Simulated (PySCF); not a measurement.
Wanted: a Python script for a PySCF 2.14.0 run.

```yaml
Task: density of states
Functional: PBEsol
Potentials_or_basis: DZVP-MOLOPT-SR/GTH-PBE (potentials made for PBE)
k_mesh: 9 × 9 × 9
Occupations: fermi-dirac, width 0.05 eV
Spin: no spin polarisation
Symmetry: yes
Density_cutoff: 400 Ha
Exponents_discarded_below_exp_to_discard: 0.02 1/bohr^2
Potentials: Be GTH-PBE-q4, Se GTH-PBE-q6
Gaussian_width_of_the_DOS: 0.15 eV
conv_tol: 1e-07 Ha
max_cycle: 60
Coulomb_method: multigrid
```

The system is BeSe.

```
Se Be
1.0
     0.00000    2.53500    2.53500
     2.53500    0.00000    2.53500
     2.53500    2.53500    0.00000
Se Be
1 1
Direct
  0.75000 0.75000 0.75000
  0.00000 0.00000 0.00000
```

One way to write it, as run:

run.py

```python
import json
import numpy as np
from pyscf.pbc import gto, scf, dft, df

cell = gto.Cell()
cell.a = '''
  0.0000000000    2.5350000000    2.5350000000
  2.5350000000    0.0000000000    2.5350000000
  2.5350000000    2.5350000000    0.0000000000'''
cell.atom = '''
Se   3.8025000000    3.8025000000    3.8025000000
Be   0.0000000000    0.0000000000    0.0000000000'''
cell.unit = 'A'
cell.basis = {'Be': 'DZVP-MOLOPT-SR-GTH-q4', 'Se': 'DZVP-MOLOPT-SR-GTH-q6'}
cell.pseudo = {'Be': 'GTH-PBE-q4', 'Se': 'GTH-PBE-q6'}
cell.ke_cutoff = 400  # hartree
cell.exp_to_discard = 0.02
cell.precision = 1e-08
cell.space_group_symmetry = True
cell.symmorphic = False
cell.max_memory = 5880  # MB
cell.verbose = 4
cell.build()

res = {}
kpts = cell.make_kpts([9, 9, 9], space_group_symmetry=True, time_reversal_symmetry=True)
cell.space_group_symmetry = False  # the mesh holds the operations; no search on the supercells of the integral code
mf = dft.KRKS(cell, kpts, xc='pbesol')
mf = mf.multigrid_numint()
mf = mf.smearing(sigma=0.00183747, method='fermi')  # hartree
mf.conv_tol = 1e-07
mf.max_cycle = 60

mf.kernel()
res.update(converged=bool(mf.converged), e_tot=mf.e_tot, nelec=cell.nelectron, nao=cell.nao, mesh=list(map(int, cell.mesh)), a=cell.lattice_vectors().tolist(), coords=cell.atom_coords().tolist(),
           mo_energy=[np.real(x).tolist() for x in mf.mo_energy], mo_occ=[np.real(x).tolist() for x in mf.mo_occ])
res.update(e_free=mf.e_free, e_zero=mf.e_zero)
res.update(kpts=kpts.kpts_scaled_ibz.tolist(), weights=kpts.weights_ibz.tolist())
res['parts'] = {k: float(np.real(v)) for k, v in mf.scf_summary.items() if np.isscalar(v)}
json.dump(res, open('results.json', 'w'))
if not mf.converged:
    raise SystemExit('SCF not converged')

print('levels (eV)')
for i, kp in enumerate(res['kpts'][:40]):
    print('k %7.4f %7.4f %7.4f  ' % tuple(kp), ' '.join('%.3f' % (x * 27.211386) for x in res['mo_energy'][i][:10]))

mf = mf.to_khf()  # unfold to the whole mesh
kpts = mf.kpts
# Mulliken populations
dm, s = np.asarray(mf.make_rdm1()), np.asarray(mf.get_ovlp())
sites = cell.aoslice_by_atom()[:, 2:]
tot = np.einsum('kij,kji->i', dm, s).real / len(kpts)
res['mulliken'] = [cell.atom_charge(i) - tot[a0:a1].sum() for i, (a0, a1) in enumerate(sites)]
print('Mulliken charges', np.round(res['mulliken'], 5))

# density of states, Gaussians of 0.15 eV
e = np.asarray(mf.mo_energy).real.reshape(1, -1) * 27.211386
ef = mf.get_fermi()
ef = np.max(ef) * 27.211386
x = np.arange(-15, 10.01, 0.1) + round(ef, 1)
dos = np.exp(-((x[:, None, None] - e) / 0.15) ** 2 / 2).sum(-1).T / (0.15 * np.sqrt(2 * np.pi) * len(kpts)) * 2
res.update(dos_e=x.tolist(), dos=dos.tolist())
for a, b in zip(x[::5], dos.T[::5]):
    print('%8.2f' % a, ' '.join('%9.4f' % y for y in b))

# density on a uniform mesh
grids = dft.gen_grid.UniformGrids(cell)
grids.mesh = [19, 19, 19]
grids.build()
ni = dft.numint.KNumInt()
rho = [ni.get_rho(cell, x, grids, kpts) for x in [dm]]
np.save('rho.npy', np.reshape(rho, (-1, *grids.mesh)))
res['done'] = True
json.dump(res, open('results.json', 'w'))
```

Potentials or basis: DZVP-MOLOPT-SR/GTH-PBE (potentials made for PBE).

The run is started by

```sh
$ OMP_NUM_THREADS=4 python -u run.py > log
```

It gave:

```json
{"Band gap on the k mesh": "3.28 eV, indirect (least direct gap 4.53 eV)", "Mulliken charges": "Se -0.29; Be +0.29 e"}
```

Caveat: Mulliken charges move with the basis; an odd mesh through Γ misses points on the zone boundary, where band edges often lie; the basis of atomic orbitals isn't converged, which shifts pressures, moduli and gaps.

It took 9.2 min on 4 threads of AMD EPYC (Zen 3) (shared host), peak memory 5.5 GiB.
